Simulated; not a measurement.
Levels of theory for Ba4Zr3S10 (I4/mmm)

All numbers come from a plane-wave code. (Simulation; no magnetic order is allowed.)

Ba4Zr3S10 (I4/mmm) from a database structure, relaxed with r2SCAN. It is tetragonal, I4/mmm (No. 139); a = 5.021 Å, c = 35.761 Å in the conventional setting, 26.51 Å³ an atom. Ba is surrounded by 12 S at 3.49–3.59 Å; Ba is surrounded by 9 S at 3.11–3.58 Å; Zr is surrounded by 6 S at 2.51–2.52 Å; Zr is surrounded by 6 S at 2.50–2.59 Å; S is surrounded by 2 Zr at 2.51 Å and 4 Ba at 3.32–3.59 Å; S is surrounded by 2 Zr at 2.51 Å and 4 Ba at 3.49 Å; S is surrounded by 1 Zr at 2.50 Å and 5 Ba at 3.11–3.58 Å; S is surrounded by 2 Zr at 2.52–2.59 Å and 4 Ba at 3.55 Å.

```xyz
17
Lattice="-2.5104 2.5104 17.8805 2.5104 -2.5104 17.8805 2.5104 2.5104 -17.8805" Properties=species:S:1:pos:R:3 pbc="T T T"
Ba    0.0000    0.0000   15.4608
Ba    0.0000    0.0000   20.3002
Ba    0.0000    0.0000   10.7299
Ba    0.0000    0.0000   25.0311
Zr    0.0000    0.0000    0.0000
Zr    0.0000    0.0000   30.6501
Zr    0.0000    0.0000    5.1110
S     2.5104    0.0000   12.8973
S     2.5104    0.0000    4.9832
S     0.0000    2.5104    4.9832
S     0.0000    2.5104   12.8973
S     0.0000    2.5104    0.0000
S     2.5104    0.0000    0.0000
S     0.0000    0.0000    7.6154
S     0.0000    0.0000   33.2419
S     0.0000    0.0000    2.5191
S     0.0000    0.0000   28.1456
```

Relaxed lattice by functional, symmetry kept:
```csv
functional,k mesh,a (Å),c (Å),volume (Å³/atom)
PBE,6×6×6,5.031,35.770,26.63
r2SCAN,6×6×6,5.021,35.761,26.51
```

Band edges at fixed r2SCAN geometry:
```csv
level,k mesh,gap (eV),kind,edges,least direct gap (eV)
PBE,8×8×8,0.48,indirect,X → Γ,0.80
PBE+SOC,8×8×8,0.47,indirect,X → Γ,0.75
r2SCAN,8×8×8,0.77,indirect,X → Γ,1.14
HSE06,4×4×4,1.21,indirect,X → Γ,1.59
```
PBE, PBE+SOC: smearing of 0.02 eV; the others have fixed occupations.
Wave cutoffs: 420 eV, 500 eV (r2SCAN).

The HSE06 gap is indirect, 1.21 eV (X to Γ), below the direct gap of 1.59 eV at Γ. Spin-orbit coupling changes the PBE gap by 0.00 eV, to 0.47 eV.

r2SCAN covers 40 % of the step from PBE to HSE06. For gaps to 0.1 eV, spin-orbit coupling (up to 0.05 eV here) is at the margin. All these functionals give a gap of the same kind, indirect.

Only the levels marked +SOC include spin-orbit coupling.

Cost: 6 timed runs behind this (inputs of 17 atoms) took 33 s to 8.7 min of wall time each (median 56 s), on one NVIDIA H100 GPU, with 2 threads of AMD EPYC 7R13 (Zen 3). For example: PBE band structure, 33 s; r2SCAN single point, 38 s; r2SCAN relaxation, 41 s; PBE relaxation, 75 s; HSE06 single point, 8.7 min. This isn't a like-for-like benchmark. The hosts were shared with other jobs. The program was a development build.
